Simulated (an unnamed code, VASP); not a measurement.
## In16P15N in two plane-wave programs

One calculation is typed for both programs; each brings its own data sets. How far apart do they land? The cell is taken from a series of runs on this material, whose earlier steps may have relaxed, scaled, displaced or heated it; both programs get it as it stands.

Main program and level: unnamed code; plane waves, with VASP 6.6.1 beside it; LDA.

**1. The starting structure**

The cell holds 32 atoms: 16 In, 1 N and 15 P. Its edges and angles: a = 10.152 Å, b = 10.152 Å, c = 10.152 Å, α = 109.5°, β = 109.5°, γ = 109.5°. It derives from InP. Nearest the centre at fractional (0.000, 0.250, 0.000): N17 at 0.00 Å, In1 at 2.23 Å, In2 at 2.23 Å, In5 at 2.23 Å, In16 at 2.23 Å, P26 at 4.07 Å, P21 at 4.07 Å, P23 at 4.07 Å.

**2. VASP: single point, LDA, pair 1**

With cell and atoms fixed, the geometry can't cause a difference; cores, projectors, grids and the points listed under the comparison can.

Lines of VASP's logs that name or quote its potential files are left out.

Contents of INCAR:

```
SYSTEM = In16P15N
PREC = Accurate
ENCUT = 520
EDIFF = 1E-06
NELM = 120
ISMEAR = 0
SIGMA = 0.01
LREAL = Auto
ALGO = Normal
GGA = PW92
NBANDS = 168
LORBIT = 11
LWAVE = .FALSE.
LCHARG = .FALSE.
ISIF = 2
LASPH = .TRUE.
GGA_COMPAT = .FALSE.
KPAR = 2
```

Contents of POSCAR:

```
In16P15N
1.0
   -5.8610000000      5.8610000000     -5.8610000000
    5.8610000000      5.8610000000      5.8610000000
    5.8610000000     -5.8610000000     -5.8610000000
In N P
16 1 15
Direct
    0.0000000000      0.0298904876      0.0000000000
    0.2201095124      0.4701095124      0.2201095124
    0.4978463650      0.9954962220      0.4978463650
    0.7523501430      0.5045037780      0.7523501430
    0.7798904876      0.2500000000      0.0000000000
    0.0000000000      0.7521536350      0.2476498570
    0.2476498570      0.2500000000      0.5021536350
    0.4978463650      0.7478463650      0.7454962220
    0.5021536350      0.4976498570      0.0000000000
    0.7523501430      0.0023501430      0.2545037780
    0.0000000000      0.4976498570      0.5021536350
    0.2545037780      0.0023501430      0.7523501430
    0.2476498570      0.7521536350      0.0000000000
    0.5021536350      0.2500000000      0.2476498570
    0.7454962220      0.7478463650      0.4978463650
    0.0000000000      0.2500000000      0.7798904876
    0.0000000000      0.2500000000      0.0000000000
    0.2457648664      0.7409150436      0.2457648664
    0.5000000000      0.2500000000      0.5000000000
    0.7548498228      0.7590849564      0.7548498228
    0.7542351336      0.4951501772      0.0000000000
    0.0000000000      0.0042351336      0.2451501772
    0.2457648664      0.4957648664      0.4909150436
    0.5090849564      0.0048498228      0.7548498228
    0.5000000000      0.7500000000      0.0000000000
    0.7542351336      0.2500000000      0.2451501772
    0.0000000000      0.7500000000      0.5000000000
    0.2451501772      0.2500000000      0.7542351336
    0.2451501772      0.0042351336      0.0000000000
    0.4909150436      0.4957648664      0.2457648664
    0.7548498228      0.0048498228      0.5090849564
    0.0000000000      0.4951501772      0.7542351336
```

Contents of KPOINTS:

```
Automatic mesh
0
Gamma
2 2 2
0 0 0
```

Potentials, in the order of the species: In_d, N and P (LDA family, release 64).

Command:

```bash
$ mpirun -np 4 vasp_std
```

Numbers of over 12 decimals in the logs are rounded to 6 here.

What it wrote:

```text
[banner, memory and clock lines left out]
running    4 mpi-ranks, on    1 nodes
[...]
|                                                                             |
|               ----> ADVICE to this user running VASP <----                  |
|                                                                             |
|     You enforced a specific xc type in the INCAR file but a different       |
|     [... a line on the potential file left out ...]
|     I HOPE YOU KNOW WHAT YOU ARE DOING!                                     |
|                                                                             |

 LDA part: xc-table for (Slater(with rela. corr.)+PW92), standard interpolation
 POSCAR, INCAR and KPOINTS ok, starting setup
[...]
entering main loop
       N       E                     dE             d eps       ncg     rms          rms(c)
DAV:   1     0.343072201764E+04    0.34307E+04   -0.12101E+05  1008   0.199E+03
DAV:   2     0.520929020796E+03   -0.29098E+04   -0.28564E+04  1008   0.560E+02
DAV:   3    -0.929379297473E+02   -0.61387E+03   -0.57752E+03  1072   0.250E+02
DAV:   4    -0.162485173454E+03   -0.69547E+02   -0.68375E+02  1296   0.780E+01
[...]
DAV:  14    -0.156229788488E+03    0.16693E-04   -0.12414E-04  1272   0.710E-02    0.306E-02
DAV:  15    -0.156229791525E+03   -0.30363E-05   -0.40885E-05  1128   0.182E-02    0.162E-02
DAV:  16    -0.156229791952E+03   -0.42688E-06   -0.36103E-06   976   0.103E-02
   1 F= -.15622979E+03 E0= -.15622979E+03  d E =-.955329E-05
```

Parts of OUTCAR (step 2):

```text
  Total      -16.3143452    -16.3143452    -16.3143452      0.0000000      0.0000000      0.0000000
  in kB      -32.4567532    -32.4567532    -32.4567532      0.0000000      0.0000000      0.0000000
  external PRESSURE =     -32.4567532 kB  Pullay stress =       0.0000000 kB

 POSITION                                       TOTAL-FORCE (eV/Angst)
 -----------------------------------------------------------------------------------
      0.17519      0.17519      0.17519        -0.043399     -0.043399     -0.043399
      2.75531      2.75531      0.17519         0.043399      0.043399     -0.043399
      5.83460      5.83460     -0.00115        -0.002173     -0.002173     -0.013044
      2.95690      2.95690     -5.86215         0.002173      0.002173     -0.013044
     -3.10569      6.03619     -3.10569         0.043399     -0.043399      0.043399
      5.85985      2.95690      2.95690        -0.013044      0.002173      0.002173
      2.95690     -0.02640     -2.92935         0.002173     -0.002173      0.013044
      5.83460      2.93165     -2.90410        -0.002173      0.013044      0.002173
     -0.02640      5.85985     -0.02640        -0.002173     -0.013044     -0.002173
     -2.90410      2.93165     -5.88740         0.002173      0.013044     -0.002173
      5.85985     -0.02640     -0.02640        -0.013044     -0.002173     -0.002173
      2.93165     -2.90410     -5.88740         0.013044      0.002173     -0.002173
      2.95690      5.85985      2.95690         0.002173     -0.013044      0.002173
     -0.02640      2.95690     -2.92935        -0.002173      0.002173      0.013044
[...]
-----------------------------------------------------------------------------------
    total drift:                               -0.000025     -0.000040      0.000025

  FREE ENERGIE OF THE ION-ELECTRON SYSTEM (eV)
  ---------------------------------------------------
  free  energy   TOTEN  =      -156.2297919516 eV

  energy  without entropy=     -156.2297823983  energy(sigma->0) =     -156.22978717

[... 3 further parts left out ...]
[key lines of the parts left out:]
E-fermi :   4.8410
```

The run ends at a pressure of -3.25 GPa, with forces up to 0.075 eV/Å.

**3. The unnamed code: single point, LDA, pair 1**

The unnamed code runs on its PAW soft_1 files.

The same cell, functional (in two slightly different forms) and mesh now go to the unnamed code, which takes its cutoff from its data sets.

Contents of input.yaml:

```yaml
crystal:
  lattice:
    - [-5.861, 5.861, -5.861]
    - [5.861, 5.861, 5.861]
    - [5.861, -5.861, -5.861]
  atoms:
    - { symbol: In, position: [0.0, 0.0298904876, 0.0] }
    - { symbol: In, position: [0.2201095124, 0.4701095124, 0.2201095124] }
    - { symbol: In, position: [0.497846365, -0.004503778, 0.497846365] }
    - { symbol: In, position: [0.752350143, 0.504503778, 0.752350143] }
    - { symbol: In, position: [0.7798904876, 0.25, 0.0] }
    - { symbol: In, position: [0.0, 0.752153635, 0.247649857] }
    - { symbol: In, position: [0.247649857, 0.25, 0.502153635] }
    - { symbol: In, position: [0.497846365, 0.747846365, 0.745496222] }
    - { symbol: In, position: [0.502153635, 0.497649857, 0.0] }
    - { symbol: In, position: [0.752350143, 0.002350143, 0.254503778] }
    - { symbol: In, position: [0.0, 0.497649857, 0.502153635] }
    - { symbol: In, position: [0.254503778, 0.002350143, 0.752350143] }
    - { symbol: In, position: [0.247649857, 0.752153635, 0.0] }
    - { symbol: In, position: [0.502153635, 0.25, 0.247649857] }
    - { symbol: In, position: [0.745496222, 0.747846365, 0.497846365] }
    - { symbol: In, position: [0.0, 0.25, 0.7798904876] }
    - { symbol: "N", position: [0.0, 0.25, 0.0] }
    - { symbol: P, position: [0.2457648664, 0.7409150436, 0.2457648664] }
    - { symbol: P, position: [0.5, 0.25, 0.5] }
    - { symbol: P, position: [0.7548498228, 0.7590849564, 0.7548498228] }
    - { symbol: P, position: [0.7542351336, 0.4951501772, 0.0] }
    - { symbol: P, position: [0.0, 0.0042351336, 0.2451501772] }
    - { symbol: P, position: [0.2457648664, 0.4957648664, 0.4909150436] }
    - { symbol: P, position: [0.5090849564, 0.0048498228, 0.7548498228] }
    - { symbol: P, position: [0.5, 0.75, 0.0] }
    - { symbol: P, position: [0.7542351336, 0.25, 0.2451501772] }
    - { symbol: P, position: [0.0, 0.75, 0.5] }
    - { symbol: P, position: [0.2451501772, 0.25, 0.7542351336] }
    - { symbol: P, position: [0.2451501772, 0.0042351336, 0.0] }
    - { symbol: P, position: [0.4909150436, 0.4957648664, 0.2457648664] }
    - { symbol: P, position: [0.7548498228, 0.0048498228, 0.5090849564] }
    - { symbol: P, position: [0.0, 0.4951501772, 0.7542351336] }
kpoints:
  mp_grid: { grid: [2, 2, 2] }
hamiltonian:
  xc: lda
  pseudopotentials: { kind: paw, paw: { folder: soft_1 }, xc_functional: pbe }
scf:
  occupations: { method: fixed }
  n_extra_bands: 11
output:
  eigenvalues: true
  band_densities:
    - { bands: [v5, v5] }
    - { bands: [v4, v4] }
    - { bands: [v3, v3] }
    - { bands: [v2, v2] }
    - { bands: [v1, v1] }
    - { bands: [c1, c1] }
    - { bands: [c2, c2] }
    - { bands: [c3, c3] }
    - { bands: [c4, c4] }
    - { bands: [c5, c5] }
  volumetric_format: npy
```

Command:

```bash
$ dft run input.yaml --threads 4 --pin off --max-ram 17510MiB --backend cpu --events-out ev --progress --plain --runs-dir out
```

What it wrote:

```text
scf.n_extra_bands = 11 over 144 filled bands (N_el = 288.0): the run solves 155 bands
Engine: dft, aarch64-unknown-linux-gnu
Pseudopotentials: kind: paw
Pseudopotential: In, paw, valence charge 13, recommended cutoff 420 eV (normal), soft_1/In.paw
Pseudopotential: N, paw, valence charge 5, recommended cutoff 420 eV (normal), soft_1/N.paw
Pseudopotential: P, paw, valence charge 5, recommended cutoff 420 eV (normal), soft_1/P.paw
Functional definition: SPW92
  exchange = slater_x
  correlation = pw_c
Crystal: 32 atoms, lattice volume = 805.332 Å³
Basis set: ecut = 420 eV, 15683 PW (Γ)
Bands: 155, of which v1, the nominal top of the filled ones, is band 144 counted from 1 (143 counted from 0)
Symmetry: 24 space group operations
Space group: I-43m (ITA 217), of the structure as read, at distance tolerance 9.3e-5 Å
k-points: 3 of 8
Non-local potential: In, projectors of the file, l = 0: 2, l = 1: 2, l = 2: 2, l = 3: 1
Non-local potential: N, projectors of the file, l = 0: 2, l = 1: 2, l = 2: 1
Non-local potential: P, projectors of the file, l = 0: 2, l = 1: 2, l = 2: 1
PAW form: soft (Blöchl's): semilocal exchange-correlation on the pseudo side does not see the compensation charge
PAW frozen core: In, regenerated for the run's functional, and the local potential with it (the file was generated under x = pbe(κ = 0.804, μ = 0.219515), c = pbe(β = 0.066725))
PAW frozen core: N, regenerated for the run's functional, and the local potential with it (the file was generated under x = pbe(κ = 0.804, μ = 0.219515), c = pbe(β = 0.066725))
PAW frozen core: P, regenerated for the run's functional, and the local potential with it (the file was generated under x = pbe(κ = 0.804, μ = 0.219515), c = pbe(β = 0.066725))
PAW one-centre angular grid: In, 590 points (default); XC on 64 Gauss nodes
PAW one-centre angular grid: N, 110 points (default); XC on 64 Gauss nodes
PAW one-centre angular grid: P, 110 points (default); XC on 64 Gauss nodes
Initial density: superposition of atomic densities (chi_scale 0.1, normalization cell, long waves kept (reshape's long-wave potential 0.17 eV rms))
Initial wavefunctions: pseudopotential atomic-orbital guess
Functional: x = slater, c = lda
SCF iter   1: F=—  HF=-98588.805922 eV  |F-HF|=—  |Δ(HF+E_count)|=         —  Δρ=3.32e-2  dr2=1.68e1  ethr=3.10e-3  ⟨swp⟩=6.0  Hψ=1720  notcnv=0  defer=23
preconditioner: auto → Resta (q_TF=auto, 2.299 Å⁻¹)  ε∞=4.5  [insulator: Δε(μ)=0.526 eV  Ē_g=11.891 eV  n_scr=176 (ndim 8)  ℏωp=22.2 eV  f_vac=0.000  ε∞_Penn≈4.5]
SCF iter   2: F=—  HF=-98584.763992 eV  |F-HF|=—  |Δ(HF+E_count)|=    4.04e0  Δρ=1.82e-2  dr2=3.24e0  ethr=3.10e-3  ⟨swp⟩=3.3  Hψ=742  notcnv=0  defer=17
SCF iter   3: F=—  HF=-98584.295712 eV  |F-HF|=—  |Δ(HF+E_count)|=   4.68e-1  Δρ=1.36e-2  dr2=1.97e0  ethr=1.12e-3  ⟨swp⟩=3.3  Hψ=907  notcnv=0  defer=24
SCF iter   4: F=—  HF=-98583.976015 eV  |F-HF|=—  |Δ(HF+E_count)|=   3.20e-1  Δρ=3.73e-3  dr2=1.55e-1  ethr=6.83e-4  ⟨swp⟩=3.3  Hψ=1029  notcnv=0  defer=24
SCF iter   5: F=—  HF=-98583.952840 eV  |F-HF|=—  |Δ(HF+E_count)|=   2.32e-2  Δρ=8.38e-4  dr2=9.38e-3  ethr=5.38e-5  ⟨swp⟩=3.0  Hψ=981  notcnv=0  defer=24
SCF iter   6: F=—  HF=-98583.953760 eV  |F-HF|=—  |Δ(HF+E_count)|=   9.20e-4  Δρ=2.83e-4  dr2=7.87e-4  ethr=3.26e-6  ⟨swp⟩=2.3  Hψ=603  notcnv=0  defer=24
SCF iter   7: F=—  HF=-98583.954019 eV  |F-HF|=—  |Δ(HF+E_count)|=   2.59e-4  Δρ=5.08e-5  dr2=1.96e-5  ethr=2.73e-7  ⟨swp⟩=2.0  Hψ=622  notcnv=0  defer=24
SCF iter   8: F=—  HF=-98583.953803 eV  |F-HF|=—  |Δ(HF+E_count)|=   2.17e-4  Δρ=1.34e-5  dr2=1.89e-6  ethr=6.81e-9  ⟨swp⟩=2.0  Hψ=897  notcnv=0  defer=24
SCF iter   9: F=—  HF=-98583.953802 eV  |F-HF|=—  |Δ(HF+E_count)|=   5.75e-8  Δρ=3.38e-6  dr2=1.12e-7  ethr=6.55e-10  ⟨swp⟩=2.0  Hψ=884  notcnv=0  defer=24
SCF iter  10: F=-98583.953802 eV  HF=-98583.953802 eV  |F-HF|=1.80e-9  |Δ(HF+E_count)|=   1.40e-8  Δρ=9.10e-7  dr2=1.05e-8  ethr=3.47e-11  ⟨swp⟩=13.7  Hψ=1794  notcnv=0
SCF 1 converged in 10 iterations: F = -98583.953802 eV  dr2 = 1.05e-8
  greatest PAW one-centre occupation: 0.983 electrons in one spin orbital (limit 2), on the In atom at site 15 (counted from 0), in its partial waves of l = 2
NSCF: frozen V_eff on 3 k-points
SCF converged after 10 iterations
Free energy (F): -98583.953802 eV
Harris-Foulkes:  -98583.953802 eV  (|F-HF|=1.80e-9)
Internal energy: -98583.953802 eV  (E = F + TS)
E sigma→0 (E₀):  -98583.953802 eV
Fermi energy:    6.583535 eV
--- Per-component energies (eV) ---
  E_band       = -945.416612
  E_kinetic    = 4656.804251
  E_local      = -21737.848105  (includes V_loc(G=0)·N_el)
  E_nonlocal   = 5825.036509
  E_hartree    = 8676.267073
  E_xc         = -3399.636943
  E_vxc        = -2425.351636  (∫ρ·V_xc dr)
  E_paw        = -73175.777326  (= ΣΔE_a)
  E_vpaw       = -4616.590116  (= ΣTr[D̂ρ^β])
  E_aug_tail   = 0.001930  (compensation charges beyond the density's cutoff)
  E_ewald      = -19435.194064
  E_core_change = 6.392872  (= ΣΔE_core)
  E_smearing   = -0.000000  (= −TS)
  E_closure    = -0.000000  (closes the sum)
  Σ components = -98583.953802   (vs F -98583.953802, Δ=0.00e0)
--- Band table (eV) ---
  k-point 0: bands = [... 140 lower, 5.7404, 6.5835, 6.5835, 6.5835, 6.6066, 8.1503, 8.1503, 8.3086, ... 7 higher]
  k-point 1: bands = [... 140 lower, 5.5537, 5.5912, 6.2241, 6.4521, 7.9514, 8.5959, 8.6231, 8.7870, ... 7 higher]
  k-point 2: bands = [... 140 lower, 5.6888, 5.6888, 5.7901, 5.7901, 7.3757, 7.9736, 7.9736, 7.9736, ... 7 higher]
--- Band densities, each state counted as filled ---
  window                                       electrons  max residual (eV)  cut levels
  bands: [v5, v5]                               2.000000             1.9e-5           2
  bands: [v4, v4]                               2.000000             1.9e-5           2
  bands: [v3, v3]                               2.000000             1.9e-5           2
  bands: [v2, v2]                               2.000000             1.8e-5           2
  bands: [v1, v1]                               2.000000             1.8e-5           2
  bands: [c1, c1]                               2.000000             1.1e-6           0
  bands: [c2, c2]                               2.000000             2.7e-6           2
  bands: [c3, c3]                               2.000000             2.7e-6           2
  bands: [c4, c4]                               2.000000             2.1e-6           1
  bands: [c5, c5]                               2.000000             1.9e-6           1
```

The job ended after 28 s (4 threads of Arm Neoverse V2, shared host; peak memory 2.4 GiB).

**4. Side by side**

Known differences besides the potentials themselves: fixed occupations in the unnamed code, narrow Gaussian smearing in VASP; the cutoff is 420 eV in the unnamed code and 520 eV in VASP (PREC = Accurate, projectors in real space); VASP's log shows a relativistic correction to its local exchange, the unnamed code's none. Total energies have different zeros and are not compared.

Both answers:

```
              quantity  unnamed  VASP  difference
gap on the k mesh (eV)   0.023  0.047      -0.024
```

A gap on the mesh is an upper bound, since the band edges may lie between its points.

**5. The unnamed code: single point, LDA, pair 2**

With cell and atoms fixed, the geometry can't cause a difference; cores, projectors, grids and the points listed under the comparison can.

The cell is taken from a series of runs on this material, whose earlier steps may have relaxed, scaled, displaced or heated it; both programs get it as it stands.

Edit input.yaml of step 3 so:

```diff
@@ -44,17 +44,9 @@
 scf:
-  occupations: { method: fixed }
-  n_extra_bands: 11
+  occupations: { method: fermi_dirac, width: 0.01 }
+  n_extra_bands: 14
 output:
   eigenvalues: true
-  band_densities:
-    - { bands: [v5, v5] }
-    - { bands: [v4, v4] }
-    - { bands: [v3, v3] }
-    - { bands: [v2, v2] }
-    - { bands: [v1, v1] }
-    - { bands: [c1, c1] }
-    - { bands: [c2, c2] }
-    - { bands: [c3, c3] }
-    - { bands: [c4, c4] }
-    - { bands: [c5, c5] }
-  volumetric_format: npy
+magnetization:
+  spin_polarized: true
+  initial_magnetization: 2.0
+  spin_locking: { lock_magnetization: hard }
```

What it wrote:

```text
Warning: the band count 159 (scf.n_extra_bands) hosts the net moment |M| = 2.0000 μB (N_el = 288) but caps the reachable moment at 2·n_bands − N_el = 30.0000 μB, below the 177 bands that the automatic rule leaves for it — a moment growing past the seed, or the majority channel's smearing tail, pins there with fewer empty majority states than that count leaves; raise or omit scf.n_extra_bands unless the cap is intended
[...]
k-point 0 ↑: bands = [... 140 lower, 5.6776, 6.5125, 6.5125, 6.5125, 6.5953, 8.1362, 8.1362, 8.2842, ... 11 higher]
  k-point 1 ↑: bands = [... 140 lower, 5.4864, 5.5242, 6.1788, 6.3707, 7.9635, 8.5815, 8.5855, 8.7652, ... 11 higher]
  k-point 2 ↑: bands = [... 140 lower, 5.6303, 5.6303, 5.7261, 5.7261, 7.3660, 7.9413, 7.9413, 7.9413, ... 11 higher]
  k-point 2 ↓: bands = [... 140 lower, 5.6915, 5.6915, 5.7880, 5.7880, 7.4256, 7.9869, 7.9869, 7.9869, ... 11 higher]
[key lines of the parts left out:]
SCF converged after 13 iterations
Magnetization: 2.0000 μB (145.0000 up, 143.0000 down)
Free energy (F): -98582.745277 eV
Fermi energy:    7.193143 (↑ 7.965167, ↓ 6.422802) eV
```

Elapsed: 17 s, on 4 threads of Arm Neoverse V2, shared host; peak memory 2.5 GiB.

[end of part 1 of 2]

[Lines on the potential files, build, host, timing and source positions are cut from VASP's logs without a mark.]

[Logs are printed without paths, hosts, clocks, repeated set-up lines and the standing remarks that a program may print on its own settings, such as how far it seeks lower states.]

[Hosts, paths, dates, database ids (printed as entryN), source tags and the programs' standing remarks are cut or masked in the printed files.]

[VASP runs that did not converge can be left out without a line of their own.]
